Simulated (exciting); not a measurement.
# SnPt3 (Pm-3m) in exciting: reference runs

Aim: a first look at SnPt3 with PBEsol, on the cell as given.

All numbers are computed with exciting sodium; they aren't measurements. Logs are shortened: lines on timing, memory, paths and dates and some standing lists are left out, and cuts for length are marked.

## Step 1: The structure

The structure is cubic, space group Pm-3m (No. 221). The conventional cell has a = 4.000 Å, b = 4.000 Å, c = 4.000 Å, α = 90.00°, β = 90.00°, γ = 90.00°. Around Pt (site symmetry 4/mmm) lie 8 Pt at 2.83 Å and 4 Sn at 2.83 Å. Around Sn (site symmetry m-3m) lie 12 Pt at 2.83 Å.

## Step 2: Single point, PBEsol

The input, input.xml:

```xml
<input>
  <title>SnPt3</title>
  <structure speciespath="./" tshift="false">
    <crystal scale="1">
      <basevect>7.558904498503 0.000000000000 0.000000000000</basevect>
      <basevect>0.000000000000 7.558904498503 0.000000000000</basevect>
      <basevect>0.000000000000 0.000000000000 7.558904498503</basevect>
    </crystal>
    <species speciesfile="Pt.xml" rmt="2.3">
      <atom coord="0.500000000000 0.500000000000 0.000000000000"/>
      <atom coord="0.500000000000 0.000000000000 0.500000000000"/>
      <atom coord="0.000000000000 0.500000000000 0.500000000000"/>
    </species>
    <species speciesfile="Sn.xml" rmt="2.3">
      <atom coord="0.000000000000 0.000000000000 0.000000000000"/>
    </species>
  </structure>
  <groundstate do="fromscratch" ngridk="7 7 7" rgkmax="9" gmaxvr="14" lmaxapw="10" lmaxmat="10" lmaxvr="8" xctype="GGA_PBE_SOL" stype="Fermi Dirac" swidth="0.00183747" nempty="26" ValenceRelativity="iora*" epsengy="1e-05" epspot="1e-05" maxscl="60" tforce="true" outputlevel="normal"/>
</input>
```

Potentials or basis: all-electron LAPW+lo, shipped species files, valence relativity iora*.

On the command line:

```bash
OMP_NUM_THREADS=1 exciting_smp
```

INFO.OUT:

```text
================================================================================
EXCITING SODIUM started
[... 10 lines left out ...]

 Lattice vectors (cartesian) :
      7.5589044985      0.0000000000      0.0000000000
      0.0000000000      7.5589044985      0.0000000000
      0.0000000000      0.0000000000      7.5589044985

 Reciprocal lattice vectors (cartesian) :
      0.8312296191      0.0000000000      0.0000000000
      0.0000000000      0.8312296191      0.0000000000
      0.0000000000      0.0000000000      0.8312296191

 Unit cell volume                           :     431.8934076544
 Brillouin zone volume                      :       0.5743320205

 Species :    1 (Pt)
     parameters loaded from                 :    Pt.xml
     name                                   :    platinum
     nuclear charge                         :     -78.00000000
     electronic charge                      :      78.00000000
     atomic mass                            :  355605.43990000
     muffin-tin radius                      :       2.30000000
     # of radial points in muffin-tin       :     450

     atomic positions (lattice) :
       1 :   0.50000000  0.50000000  0.00000000
       2 :   0.50000000  0.00000000  0.50000000
       3 :   0.00000000  0.50000000  0.50000000

 Species :    2 (Sn)
     parameters loaded from                 :    Sn.xml
     name                                   :    tin
     nuclear charge                         :     -50.00000000
     electronic charge                      :      50.00000000
     atomic mass                            :  216395.09200000
     muffin-tin radius                      :       2.30000000
     # of radial points in muffin-tin       :     400

     atomic positions (lattice) :
       1 :   0.00000000  0.00000000  0.00000000

 Total number of atoms per unit cell        :       4

 Spin treatment                             :    spin-unpolarised

 Number of Bravais lattice symmetries       :      48
 Number of crystal symmetries               :      48

 k-point grid                               :       7    7    7
 Total number of k-points                   :      20
 k-point set is reduced with crystal symmetries

 R^MT_min * |G+k|_max (rgkmax)              :       9.00000000
 Species with R^MT_min                      :       1 (Pt)
 Maximum |G+k| for APW functions            :       3.91304348
 Maximum |G| for potential and density      :      14.00000000

 G-vector grid sizes                        :      36    36    36
 Total number of G-vectors                  :   20005

 Maximum angular momentum used for
     APW functions                          :      10
     computing H and O matrix elements      :      10
     potential and density                  :       8
     inner part of muffin-tin               :       2

 Total nuclear charge                       :    -284.00000000
 Total electronic charge                    :     284.00000000
 Total core charge                          :     174.00000000
 Total valence charge                       :     110.00000000

 Number of empty states                     :      26
 Total number of valence states             :      82

 Maximum Hamiltonian size                   :     556
 Maximum number of plane-waves              :     461
 Total number of local-orbitals             :      95

 Exchange-correlation type                  :      22
     PBEsol, Phys. Rev. Lett. 100, 136406 (2008)
     Generalised gradient approximation (GGA)

 Smearing scheme                            :    Fermi-Dirac
 Smearing width                             :       0.00183747

 Using multisecant Broyden potential mixing
[... 6 lines left out ...]
* Groundstate module started                                                   *
********************************************************************************
 Output level for this task is set to normal

++++++++++++++++++++++++++++++++++++++++++++++++++++++++++++++++++++++++++++++++
[... 5 lines left out ...]
+ SCF iteration number :    1                                                  +
++++++++++++++++++++++++++++++++++++++++++++++++++++++++++++++++++++++++++++++++
 Total energy                               :    -61439.99146344
 _______________________________________________________________
 Fermi energy                               :         0.52193842
 Kinetic energy                             :     69848.00823949
 Coulomb energy                             :   -130069.87528193
 Exchange energy                            :     -1198.92479827
 Correlation energy                         :       -19.19962273

 DOS at Fermi energy (states/Ha/cell)       :        19.14263127

 Electron charges :
     core                                   :       174.00000000
     core leakage                           :         0.00714396
     valence                                :       110.00000000
     interstitial                           :         9.78036212
     charge in muffin-tin spheres :
                  atom     1    Pt          :        75.60448265
                  atom     2    Pt          :        75.60448265
                  atom     3    Pt          :        75.60448265
                  atom     4    Sn          :        47.40618992
     total charge in muffin-tins            :       274.21963788
     total charge                           :       284.00000000

++++++++++++++++++++++++++++++++++++++++++++++++++++++++++++++++++++++++++++++++
+ SCF iteration number :    2                                                  +
++++++++++++++++++++++++++++++++++++++++++++++++++++++++++++++++++++++++++++++++
 Total energy                               :    -61483.80925479
 _______________________________________________________________
 Fermi energy                               :         0.49604911
 Kinetic energy                             :     69820.82492400
 Coulomb energy                             :   -130085.73086190
 Exchange energy                            :     -1199.69927519
 Correlation energy                         :       -19.20404170
[... 590 lines left out ...]
 DOS at Fermi energy (states/Ha/cell)       :        13.41207606

 Electron charges :
     core                                   :       174.00000000
     core leakage                           :         0.00671187
     valence                                :       110.00000000
     interstitial                           :         9.18097088
     charge in muffin-tin spheres :
                  atom     1    Pt          :        75.81265931
                  atom     2    Pt          :        75.81265931
                  atom     3    Pt          :        75.81265931
                  atom     4    Sn          :        47.38105118
     total charge in muffin-tins            :       274.81902912
     total charge                           :       284.00000000

 RMS change in effective potential (target) :  0.605597E-09  ( 0.100000E-04)
 Absolute change in total energy   (target) :  0.245168E-05  ( 0.100000E-04)
 Charge distance                   (target) :  0.168542E-09  ( 0.100000E-04)
 Abs. change in max-nonIBS-force   (target) :   0.00000      ( 0.500000E-04)

++++++++++++++++++++++++++++++++++++++++++++++++++++++++++++++++++++++++++++++++
| Convergency criteria checked for the last 2 iterations                       +
| Convergence targets achieved. Performing final SCF iteration                 +
++++++++++++++++++++++++++++++++++++++++++++++++++++++++++++++++++++++++++++++++
 Total energy                               :    -61501.12927783
 _______________________________________________________________
 Fermi energy                               :         0.47316109
 Kinetic energy                             :     69806.54149074
 Coulomb energy                             :   -130088.52993293
 Exchange energy                            :     -1199.93546119
 Correlation energy                         :       -19.20537445

 DOS at Fermi energy (states/Ha/cell)       :        13.41207716

 Electron charges :
     core                                   :       174.00000000
     core leakage                           :         0.00671187
     valence                                :       110.00000000
     interstitial                           :         9.18097088
     charge in muffin-tin spheres :
                  atom     1    Pt          :        75.81265932
                  atom     2    Pt          :        75.81265932
                  atom     3    Pt          :        75.81265932
                  atom     4    Sn          :        47.38105117
     total charge in muffin-tins            :       274.81902912
     total charge                           :       284.00000000

++++++++++++++++++++++++++++++++++++++++++++++++++++++++++++++++++++++++++++++++
+ Self-consistent loop stopped                                                 +
++++++++++++++++++++++++++++++++++++++++++++++++++++++++++++++++++++++++++++++++
 STATE.OUT is written

--------------------------------------------------------------------------------
- Writing atomic positions and forces                                          -
--------------------------------------------------------------------------------

 Atomic positions (lattice) :
 atom     1  Pt  :     0.50000000    0.50000000    0.00000000
 atom     2  Pt  :     0.50000000    0.00000000    0.50000000
 atom     3  Pt  :     0.00000000    0.50000000    0.50000000
 atom     4  Sn  :     0.00000000    0.00000000    0.00000000

 Total atomic forces including IBS (cartesian) :
 atom     1  Pt  :     0.00000000   -0.00000000   -0.00000000
 atom     2  Pt  :     0.00000000    0.00000000   -0.00000000
 atom     3  Pt  :    -0.00000000   -0.00000000    0.00000000
 atom     4  Sn  :    -0.00000000   -0.00000000   -0.00000000

 Atomic force components including IBS (cartesian) :
 atom     1  Pt  :    -0.00000000   -0.00000000    0.00000000   HF force
                 :    -0.00000000    0.00000000    0.00000000   core correction
                 :     0.00000000    0.00000000   -0.00000000   IBS correction
 atom     2  Pt  :    -0.00000000    0.00000000    0.00000000   HF force
                 :    -0.00000000    0.00000000    0.00000000   core correction
                 :    -0.00000000    0.00000000   -0.00000000   IBS correction
 atom     3  Pt  :     0.00000000   -0.00000000    0.00000000   HF force
                 :     0.00000000    0.00000000    0.00000000   core correction
                 :    -0.00000000    0.00000000    0.00000000   IBS correction
 atom     4  Sn  :     0.00000000   -0.00000000   -0.00000000   HF force
                 :     0.00000000    0.00000000    0.00000000   core correction
                 :     0.00000000   -0.00000000   -0.00000000   IBS correction

********************************************************************************
* Groundstate module stopped                                                   *
********************************************************************************

--------------------------------------------------------------------------------
- CAUTION! Warnings have been written in file WARNING.OUT !                    -
--------------------------------------------------------------------------------
================================================================================
| EXCITING SODIUM stopped                                                      =
================================================================================
```

Run time: 4.4 min. Hardware: 1 thread of Arm Neoverse V2, shared host; peak memory 0.2 GiB.

What came out:

- Free energy: -1673530.9881 eV
- Band gap on the k mesh: none (metal or under the smearing width)
- All electrons inside the program's atomic spheres: Pt 75.81; Sn 47.38 (radii Pt 2.3, Sn 2.3 bohr)

Levels at points of the mesh, in eV from the Fermi level:
```
           k point  band 53  band 54  band 55  band 56  band 57  band 58
(0.00, 0.00, 0.00)    -1.31    -0.46     0.08     0.08     0.08     2.90
```

Caveat: the log's total energy holds no entropy term; the free energy is that total less TS from the occupations. Spin-orbit coupling is left out, which matters for the levels of Pt.
